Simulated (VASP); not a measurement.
Runs of VASP 6.6.1 on CdSnAs2. Symmetry: I-42d, No. 122, tetragonal system. Conventional cell: a = 6.113 Å, b = 6.113 Å, c = 12.005 Å, α = 90.00°, β = 90.00°, γ = 90.00°. Cd (site symmetry -4) is surrounded by 4 As at 2.64 Å. Around Sn (site symmetry -4) lie 4 As at 2.63 Å. As (site symmetry 2) is surrounded by 2 Sn at 2.63 Å and 2 Cd at 2.64 Å. The cell is a database's computed one.

```csv
level,potentials or basis,spin,k mesh,further INCAR settings,gap on the mesh (eV),pressure (GPa),largest force (eV/Å)
r2SCAN,"VASP PAW PBE potentials, release 64 (Cd, Sn_d, As)",off,8 × 8 × 8,ALGO = Normal; EDIFF = 1e-06,-,0.7,0.16
LDA,"VASP PAW LDA potentials, release 64 (Cd, Sn_d, As)",off,8 × 8 × 8,ALGO = Fast; EDIFF = 1e-06,-,-1.6,0.03
PBE,"VASP PAW PBE potentials, release 64 (Cd, Sn_d, As)",off,8 × 8 × 8,ALGO = Fast; EDIFF = 1e-06,(a),2.7,(b)
PBE,"VASP PAW PBE potentials, release 64 (Cd, Sn_d, As)","SOC, no magnetisation",6 × 6 × 6,ALGO = Fast; EDIFF = 1e-06,-,2.7,0.03
TB-mBJ,"VASP PAW PBE potentials, release 64 (Cd, Sn_d, As)",off,8 × 8 × 8,ALGO = Normal; EDIFF = 1e-06,0.35,-,-
```

Alike in all rows: task band structure; cell as given; cutoff (eV) 520; smearing gaussian 0.03 eV.

Problem. Fill in the values left out.

Solution. (a) 0.11; (b) 0.04.

Caveats: spin-orbit coupling is left out, which moves the levels of the heavy elements (some runs); the PAW data sets were made with another functional, which shifts forces and pressure a little (some runs); the mesh misses the band edges, which the band path finds closer together (some runs).

A k mesh can miss the band edges, and rows without SOC leave out spin-orbit coupling on As, Cd, Sn.

Wall times with 8 atoms in the input: LDA band structure, 18 min; PBE band structure, 19 min; TB-mBJ band structure, 24 min; r2SCAN band structure, 59 min; PBE band structure with spin-orbit coupling, 88 min. They ran on 2 MPI ranks of Intel Xeon Platinum 8375C (Ice Lake). Launch command of the longest: `mpirun -np 2 vasp_ncl > vasp.out`. This isn't a like-for-like benchmark. The hosts were shared, so the times are rough.
